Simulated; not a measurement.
# Reading a calculation: KMnF3

**The experiment.** The Crystallography Open Database holds a measured cell of cubic KMnF3 (space group Pm-3m) at 298 K (2004, doi:10.1107/S0108768104009437): a = 4.189 Å, 14.71 Å³/atom.

Computed with an electronic-structure code (plane waves, PAW, 500 eV cutoff): r²SCAN, scalar-relativistic, collinear spin, 6×6×6 k-mesh, Gaussian smearing of 0.05 eV. The datasets are the program's generated set soft_2.

The chain of runs began from a measured cell (COD), expanded in volume.

The relaxed structure (symmetry read at 0.01 Å). The structure is cubic, space group Pm-3m (No. 221). Conventional cell: a = 4.186 Å, b = 4.186 Å, c = 4.186 Å, α = 90.00°, β = 90.00°, γ = 90.00°. K (site symmetry m-3m) has 12 F at 2.96 Å as nearest neighbours. Mn (site symmetry m-3m) has 6 F at 2.09 Å as nearest neighbours. F (site symmetry 4/mmm) is surrounded by 2 Mn at 2.09 Å. (Neighbours are counted to 15 % beyond the shortest distance.)

Results at this level of theory:

```
Volume                                                : 14.67 Å³/atom
Band gap                                              : 2.02 eV
Smallest direct gap                                   : 3.42 eV (over both spins)
Magnetic state                                        : ferromagnetic (the only order tried)
Site spin moments                                     : Mn 4.23; F 0.07 μB
Spin moment of the cell                               : 5.00 μB
Bader charges                                         : K 0.90; Mn 1.63; F -0.84 e
Formation energy from the elements (0 K, uncorrected) : -3.01 eV/atom
Bulk modulus (Birch–Murnaghan)                        : 72 GPa
Pressure derivative B0′                               : 4.8
Shear modulus (Hill)                                  : 31 GPa
Young's modulus                                       : 82 GPa
Poisson's ratio                                       : 0.31
Elastically stable                                    : yes
```

It is indirect: 2.02 eV, against 3.42 eV for the smallest direct gap. Within 0.6 eV of the edges the projected states are 70 % Mn 3d at the top of the valence band and 52 % K 4s at the bottom of the conduction band. 

Task: What fixes the bond lengths?

Result: Shannon's ionic radii give a check on the bond lengths: K⁺ with 12 neighbours 1.64 Å + F⁻ 1.33 Å = 2.97 Å against a computed mean of 2.96 Å. Sums and bonds agree within 3 %, so ion sizes set the bond lengths.

Task: How ionic is it?

Result: Bader charges against formal ones: K +0.90 (+1), Mn +1.63 (+2), F −0.84 (−1). The cations give up 84 % of the formal charge; Bader charges stay under formal ones because the anions' density reaches into the cations' basins, though a share this high marks a strongly ionic bond.

Task: How stiff is it, in energy terms?

Result: B0·V0 = 72.5 GPa × 14.68 Å³ = 6.64 eV/atom sets the scale: near the minimum ΔE ≈ ½ B0 V0 x², with x = V/V0 − 1, and a pressure of 0.7 GPa squeezes the volume by about 1 %. At the ends of the curve: x = −4.0 % predicts 5.3 meV/atom and the run gives 5.8; x = +7.0 % predicts 16.2 meV/atom and the run gives 14.2. Compression costs more and expansion less than the parabola says, since the crystal stiffens as it shrinks; B0′ measures that.

Task: Which Debye temperature follows from the elastic moduli?

Result: K = 72 GPa and G = 31 GPa (Hill). With a density of 3.418 g/cm³ (mean mass 30.2 u, 14.67 Å³/atom), K = 72.3 and G = 31.1 GPa from the unrounded constants, v_l = √((K + 4G/3)/ρ) = 5770 m/s and v_t = √(G/ρ) = 3020 m/s. The mean [(1/v_l³ + 2/v_t³)/3]^(−1/3) is 3370 m/s, and θ_D = (ħ/k_B)(6π²/V)^(1/3) v_m ≈ 410 K, with V the volume an atom.

**Against experiment.** r²SCAN gives 4.186 Å and 14.67 Å³/atom, −0.2 % in volume (−0.1 % in length) from the database's cell. Agreement this close is partly luck: the calculation is for a static lattice, the crystal has zero-point motion and thermal expansion, roughly 1.2 to 2.9 % in volume at 298 K by Grüneisen's rule, γ·3k_BT/(B0·V0) with γ of 1 to 2.5.

Semilocal functionals underestimate band gaps, commonly by a third or more. The run wasn't fully tested for a lower electronic state. Site moments are of spin, integrated over atomic spheres. Only parallel moments were tried, so the real magnetic order may be another.

Timing: 7 of the runs behind this (inputs of 5 atoms) needed 6.4 to 35 s of wall time each (median 6.8 s), on 4 threads of Arm Neoverse V2. For example: r2SCAN single point (5 runs), 6.4 to 6.9 s each; r2SCAN elastic-constant run, 35 s. Launch command: `dft run input.yaml --threads 4 --pin off --max-ram 7168MiB --backend cpu --events-out ev --progress --plain --runs-dir out`. The times give a sense of scale, and aren't a controlled comparison. The hosts were shared, so the times are rough. The program was a development build.
